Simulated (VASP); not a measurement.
A run of VASP 6.6.1 is set up as follows.

Contents of INCAR:

```
ALGO = Normal ; EDIFF = 1E-6
ENCUT = 520 ; GGA = PE
ISIF = 2 ; ISMEAR = 0
LASPH = T ; LCHARG = T
LELF = T ; LREAL = F
LVHAR = T ; LWAVE = F
NBANDS = 16 ; NELM = 60
PREC = Accurate ; SIGMA = 0.016
```

File KPOINTS:

```
k-points
0
Gamma
  9 9 9
```

The input POSCAR:

```
ScS
1.0
    0.0000000000      2.5830000000      2.5830000000
    2.5830000000      0.0000000000      2.5830000000
    2.5830000000      2.5830000000      0.0000000000
Sc S
1 1
Direct
    0.5000000000      0.5000000000      0.5000000000
    0.0000000000      0.0000000000      0.0000000000
```

Potentials or basis: VASP PAW PBE potentials, release 64 (Sc_sv, S).

Command:

```bash
$ cat potpaw_PBE.64/Sc_sv/POTCAR potpaw_PBE.64/S/POTCAR > POTCAR
$ mpirun -np 1 vasp_std > vasp.out
```

**Question.** Predict the band gap on the k mesh.

**Answer.** None (metal or under the smearing width).

**Question.** Estimate the pressure.

**Answer.** 3.3 GPa.

Run time: the PBE single point behind this (2 atoms in its input) needed 16 s on one MPI rank of Intel Xeon Platinum 8488C (Sapphire Rapids). The host was shared with other jobs, which can slow a run.
